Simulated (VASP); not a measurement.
The system is YSi2.

```
CELL_PARAMETERS angstrom
4.06688 0.00000 0.00000
-2.03344 3.52202 0.00000
0.00000 0.00000 3.89154
ATOMIC_POSITIONS crystal
Y 0.00000 0.00000 0.00000
Si 0.33333 0.66667 0.50000
Si 0.66667 0.33333 0.50000
```

The cell comes from a database or a generator and needn't be the stable form of this composition.

Program: VASP 6.6.1. Alike in all runs: task single point; potentials or basis VASP PAW PBE potentials, release 64 (Y_sv, Si); no spin polarisation; cell as given; k mesh 12 × 12 × 10. Hardware: 1 thread of Intel(R) Xeon(R) Platinum 8488C (Sapphire Rapids), on a shared host.

Task: Order these runs on this cell by their wall time, lowest first.
A. level PBEsol; cutoff (eV) 900; smearing gaussian 0.1 eV
B. level r2SCAN; cutoff (eV) 520; smearing gaussian 0.1 eV
C. level PBEsol; cutoff (eV) 520; smearing gaussian 0.5 eV

Result: C (100 s), A (250 s), B (560 s).
